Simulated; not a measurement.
## NMR crystallography of KAlH4: given against relaxed positions

Start: a Materials Project structure (computed, not necessarily an observed phase), taken as it stands.

Space group Pnma (No. 62); a = 8.7681, b = 5.7201, c = 7.2713 Å.

```
site  Wyckoff  site symmetry       x       y       z
   K       4c            .m.  0.8235  0.7500  0.8346
  Al       4c            .m.  0.5688  0.2500  0.8206
  H9       8d              1  0.9221  0.9794  0.1892
 H17       4c            .m.  0.7159  0.2500  0.9557
 H21       4c            .m.  0.0900  0.7500  0.4340
```

One atom of each set is listed.

All values are calculated (DFT, PBE, plane waves and PAW, scalar-relativistic, 420 eV cutoff, Γ-centred 3×5×4 k-points, Fermi–Dirac smearing 0.02 eV), not measured.

The largest force at the start is 0.13 eV/Å. Relaxing the ions at fixed cell moves them by 0.021 Å at most (atom 14, H) and 0.016 Å rms.

```tsv
site	moved (Å)	first shell before	first shell after	V_zz before (10²¹ V/m²)	η before
K	0.007	10 H at 2.65–3.14 Å	10 H at 2.66–3.14 Å	-0.62	0.56
Al	0.013	4 H at 1.62 Å	4 H at 1.63 Å	-0.35	0.48
H9	0.021	1 Al at 1.62 Å	1 Al at 1.63 Å	0.89	0.04
H17	0.019	1 Al at 1.62 Å	1 Al at 1.63 Å	0.90	0.03
H21	0.005	1 Al at 1.62 Å	1 Al at 1.63 Å	1.02	0.00
```

Task: What are V_zz and η after the relaxation?

Result: 

```tsv
site	V_zz after	η after	change of V_zz
K	-0.60	0.64	+0.02
Al	-0.38	0.66	-0.03
H9	0.85	0.04	-0.04
H17	0.87	0.03	-0.03
H21	0.99	0.00	-0.03
```

The largest change of V_zz is on H9, from 0.89 to 0.85. In per cent, |V_zz| changes by -4 on K, -4 to -3 on H (all sites that start above 0.5). Where |V_zz| stays above 0.1, η moves most on Al, from 0.48 to 0.66.

Time and hardware: of two timed runs behind this (inputs of 24 atoms), the shorter took 3.8 s of wall time and the longer 7.5 s, on 4 threads of Intel Xeon 6975P-C (Granite Rapids). Launch command: `dft run input.yaml --threads 4 --pin off --max-ram 8192MiB --backend cpu --events-out ev --progress --plain --runs-dir out`. The hosts were shared, and the program was a development build.
